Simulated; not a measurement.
Wanted: the native input for a run.

| Property | Result |
| --- | --- |
| Task | single point |
| Functional | PBEsol |
| Potentials or basis | all-electron LAPW, scalar-relativistic |
| Cutoff | 291 eV (chosen from the basis error) |
| Basis error allowed | 0.001 eV/atom |
| k mesh | 7 × 7 × 7 |
| Occupations | fermi-dirac, width 0.05 eV |
| Spin | no spin polarisation |

The system is Li3ClO.

```xyz
5
Lattice="3.9083 0.0000 0.0000 0.0000 3.9083 0.0000 0.0000 0.0000 3.9083" Properties=species:S:1:pos:R:3 pbc="T T T"
Cl    0.0000    0.0000    0.0000
O     1.9542    1.9542    1.9542
Li    1.9542    1.9542    0.0000
Li    1.9542    0.0000    1.9542
Li    0.0000    1.9542    1.9542
```

The cell comes from a database or a generator and needn't be the stable form of this composition.

These files were run (other wordings do the same):

input.yaml

```yaml
crystal:
  lattice:
    - [3.908337, 0.0, 0.0]
    - [0.0, 3.908337, 0.0]
    - [0.0, 0.0, 3.908337]
  atoms:
    - { symbol: Cl, position: [0.0, 0.0, 0.0] }
    - { symbol: O, position: [0.5, 0.5, 0.5] }
    - { symbol: Li, position: [0.5, 0.5, 0.0] }
    - { symbol: Li, position: [0.5, 0.0, 0.5] }
    - { symbol: Li, position: [0.0, 0.5, 0.5] }
kpoints:
  mp_grid: { grid: [7, 7, 7] }
scf:
  occupations: { method: fermi_dirac, width: 0.05 }
hamiltonian:
  xc: pbesol
  pseudopotentials: { kind: all_electron, lapw: { basis_error: 0.001 } }
output:
  forces: true
  stress: true
  eigenvalues: true
  populations: true
```

Potentials or basis: all-electron LAPW, scalar-relativistic.

Command:

```bash
$ dft run input.yaml --threads 4 --pin off --max-ram 12288MiB --backend cpu --events-out ev --progress --plain --runs-dir out
```

Results of the run:

```
Pressure               : -2.7 GPa
Band gap on the k mesh : 4.63 eV, indirect (least direct gap 4.86 eV)
Loewdin charges        : Cl -0.52; O -1.30; Li +0.68 e
```

Caveat: an odd mesh through Γ misses points on the zone boundary, where band edges often lie.

Run time: 2.1 s on 4 threads of Intel(R) Xeon(R) Platinum 8488C (Sapphire Rapids), on a shared host, peak memory 0.36 GiB.
